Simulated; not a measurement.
## Two runs on LaAs

The cell is COD entry 9008656, as deposited and not checked against the literature; nothing was relaxed. The listed cell was then made from it by scaling, straining or moving an atom.

First run: DFT, PBE, PAW with the program's default frozen-core files, scalar-relativistic.

Command: `dft run input.yaml --threads 1 --pin off --max-ram 2048MiB --backend cpu --events-out ev --progress --plain --runs-dir out` The run took 4.9 s on 1 thread of AMD EPYC 9R45 96-Core Processor (Zen 5) (shared host), peak memory 0.6 GiB.

```yaml
crystal:
  lattice:
    - [0.0, 3.0625, 3.0625]
    - [3.0625, 0.0, 3.0625]
    - [3.0625, 3.0625, 0.0]
  atoms:
    - { symbol: La, position: [0.0048979592, 0.0048979592, -0.0048979592] }
    - { symbol: As, position: [0.5, 0.5, 0.5] }
kpoints:
  mp_grid: { grid: [12, 12, 12] }
scf:
  occupations: { method: fermi_dirac, width: 0.05 }
hamiltonian:
  xc: pbe
  pseudopotentials: { kind: paw }
output:
  forces: true
  stress: true
  eigenvalues: true
  efg: { contact_densities: true }
```

Result: converged; pressure 2.37 GPa; largest force 0.091 eV/Å; no gap on the k mesh; 6 SCF iterations.

No spin–orbit coupling, which matters for the heavy atoms here.

The input is then changed:

```diff
@@ -8,5 +8,5 @@
     - { symbol: As, position: [0.5, 0.5, 0.5] }
 kpoints:
-  mp_grid: { grid: [12, 12, 12] }
+  mp_grid: { grid: [8, 8, 8] }
 scf:
   occupations: { method: fermi_dirac, width: 0.05 }
@@ -19,3 +19,6 @@
   eigenvalues: true
   efg: { contact_densities: true }
+basis:
+  ecutwfc: "40.4 Ry"
+accuracy: low
```

Question: Predict the outcome of the changed run.

Answer: It converged; energy at zero smearing +0.8 meV/atom from the first run; pressure 2.39 GPa; largest force 0.084 eV/Å; no gap on the k mesh; 6 SCF iterations.

The results part of its log:

```
SCF 1 converged in 6 iterations: F = -11109.348290 eV  dr2 = 3.38e-8
  greatest PAW one-centre occupation: 0.999 electrons in one spin orbital (limit 2), on the As atom at site 1 (counted from 0), in its partial waves of l = 2
SCF converged after 6 iterations
Free energy (F): -11109.348290 eV
Harris-Foulkes:  -11109.348290 eV  (|F-HF|=5.21e-9)
Internal energy: -11109.346105 eV  (E = F + TS)
E sigma→0 (E₀):  -11109.347197 eV
Entropy (-TS):   -0.002186 eV (-1.093 meV/atom)
Fermi energy:    10.122206 eV
--- Per-component energies (eV) ---
  E_band       = -261.657087
  E_kinetic    = 296.080593
  E_local      = -2220.652991  (includes V_loc(G=0)·N_el)
  E_nonlocal   = -574.980496
  E_hartree    = 1148.925748
  E_xc         = -219.445694
  E_vxc        = -227.981232  (∫ρ·V_xc dr)
  E_paw        = -7251.895120  (= ΣΔE_a)
  E_vpaw       = 168.018883  (= ΣTr[D̂ρ^β])
  E_aug_tail   = -0.000002  (compensation charges beyond the density's cutoff)
  E_ewald      = -2287.378144
  E_smearing   = -0.002186  (= −TS)
  E_closure    = -0.000000  (closes the sum)
  Σ components = -11109.348290   (vs F -11109.348290, Δ=0.00e0)
--- Forces (eV/Å), atoms counted from 1 ---
  atom   1  La     0.00000000     0.00000000    -0.08423439
  atom   2  As     0.00000000     0.00000000     0.08423192
  max |Σ_I F_I| component: 2.47e-6 eV/Å
--- Stress (GPa, compression-positive) ---
        2.359084       0.000000       0.000000
        0.000000       2.359084       0.000000
        0.000000       0.000000       2.437559
  P = ⅓ Tr σ = 2.3852 GPa (23.852 kbar)
--- PAW observables at the nuclei: V_zz in 10²¹ V/m², potentials from the cell's mean, atoms counted from 1 ---
  atom   1  La V_zz =    -0.057310   η = 0.0000   by run symmetry: allowed
            electrostatic potential = -9875.216137 V   contact ρ = 2247071.290739 e/Å³
  atom   2  As V_zz =    -0.074972   η = 0.0000   by run symmetry: allowed
            electrostatic potential = -4518.675563 V   contact ρ = 235493.482686 e/Å³
--- Band table (eV; the first three rows and the last of 59) ---
  k-point 0: bands = ["-23.8437", "-23.8434", "-23.8320", "-23.8318", "-23.8318", "-21.8658", "-5.4254", "-5.4247", "-5.4247", "0.2302", "10.2305", "10.2305", "10.2311", "11.7938", "11.7967", "11.7967", "12.5182"]
  k-point 1: bands = ["-23.8437", "-23.8434", "-23.8320", "-23.8318", "-23.8317", "-21.8599", "-5.5297", "-5.4300", "-5.4296", "0.4238", "9.4743", "9.7849", "9.7893", "11.7834", "11.9875", "11.9884", "12.7097"]
  k-point 2: bands = ["-23.8438", "-23.8435", "-23.8319", "-23.8317", "-23.8316", "-21.8456", "-5.7632", "-5.4419", "-5.4415", "0.8926", "8.2515", "9.0766", "9.0786", "11.8878", "12.3720", "12.3722", "12.8855"]
  k-point 58: bands = ["-23.8490", "-23.8434", "-23.8322", "-23.8311", "-23.8311", "-21.8055", "-5.8599", "-5.5968", "-5.5968", "0.5926", "9.0382", "9.9555", "9.9555", "9.9768", "12.7691", "12.8042", "12.8714"]
```
